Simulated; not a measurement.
# La2Sb (I4/mmm): zero-pressure volume and bulk modulus with r²SCAN + D3(BJ)-ATM

The task here is to estimate one member of a computed series from the others.

Computed with an electronic-structure code (DFT r²SCAN + D3(BJ)-ATM, scalar-relativistic, plane waves, PAW, unless a step's input says otherwise).

### Starting point

It takes space group I4/mmm (No. 139, tetragonal). Conventional cell: a = 4.626 Å, b = 4.626 Å, c = 18.121 Å, α = 90.00°, β = 90.00°, γ = 90.00°. Around La (site symmetry mmm) lie 4 La at 3.27 Å and 4 Sb at 3.41 Å. Around La (site symmetry 4mm) lie 5 Sb at 3.32 to 3.35 Å. Around Sb (site symmetry 4mm) lie 9 La at 3.32 to 3.41 Å.

As a file:

```xyz
6
Lattice="-2.3131 2.3131 9.0603 2.3131 -2.3131 9.0603 2.3131 2.3131 -9.0603" Properties=species:S:1:pos:R:3 pbc="T T T"
La    0.0000    2.3131    0.0000
La    2.3131    0.0000    0.0000
La    0.0000    0.0000    5.8172
La    0.0000    0.0000   12.3034
Sb    0.0000    0.0000    2.5004
Sb    0.0000    0.0000   15.6202
```

At PBE, an earlier run found 1.08 GPa for this cell of 32.316 Å³/atom (8×8×8 mesh), no gap.

Set-up of the first run:

Input file input.yaml:

```yaml
crystal:
  lattice:
    - [-2.3130588526, 2.3130588526, 9.0602783477]
    - [2.3130588526, -2.3130588526, 9.0602783477]
    - [2.3130588526, 2.3130588526, -9.0602783477]
  atoms:
    - { symbol: La, position: [0.5, 0.0, 0.5] }
    - { symbol: La, position: [0.0, 0.5, 0.5] }
    - { symbol: La, position: [0.3210271773, 0.3210271773, 0.0] }
    - { symbol: La, position: [0.6789728227, 0.6789728227, 0.0] }
    - { symbol: Sb, position: [0.1379842651, 0.1379842651, 0.0] }
    - { symbol: Sb, position: [0.8620157349, 0.8620157349, 0.0] }
basis:
  ecutwfc: 500
  ecutrho_ratio: 4
kpoints:
  mp_grid: { grid: [8, 8, 8] }
hamiltonian:
  xc: r2scan
  dispersion: d3bjatm
scf:
  occupations: { method: gaussian, width: 0.05 }
output:
  forces: true
  stress: true
  eigenvalues: true
relax:
  f_tol: 0.02
  max_steps: 40
  cell: { stress_tol: 0.2, fix: [volume] }
```

On the command line:

```bash
$ dft run input.yaml --threads 8 --pin off --max-ram 12288MiB --backend cpu --events-out ev --progress --plain --runs-dir out
```

Steps of the session up to this table: At the given cell; Stepping to 32.446 Å³/atom; Stepping to 32.552 Å³/atom; Volume × 0.98 of the new zero; Volume × 1.02 of the new zero; Volume × 0.96 of the new zero; Volume × 1.04 of the new zero.

One of the session's tables, all rows but one given; the rest of the session is left out.

It belongs to the step «Energy and pressure against volume». 

| volume (Å³/atom) | energy (meV/atom) | pressure (GPa) |
| --- | --- | --- |
| 31.250 | 9.82 | 2.49 |
| 31.901 | ? | ? |
| 32.552 | 0.00 | 0.00 |
| 33.203 | 2.19 | -1.06 |
| 33.854 | 8.54 | -2.04 |

Estimate the missing values for volume (Å³/atom) = 31.901.

Worked estimate for «energy (meV/atom)». A straight line through the neighbours (31.250, 9.82) and (32.552, 0.00) gives 9.82 + (0.00 − 9.82) × (31.901 − 31.250) / (32.552 − 31.250) = 4.91; a parabola fitted to 3 rows on both sides gives 2.54.

The run gave: energy (meV/atom): 2.38; pressure (GPa): 1.19. In «energy (meV/atom)» the line misses by +2.53 and the parabola by +0.16.

Cost: 8 of the runs behind this (inputs of 6 atoms) took 19 to 44 s of wall time each (median 24 s), on 8 threads of Arm Neoverse V2. Among them: PBE fixed-volume relaxation, 19 s. The hosts were shared, and the program was a development build.
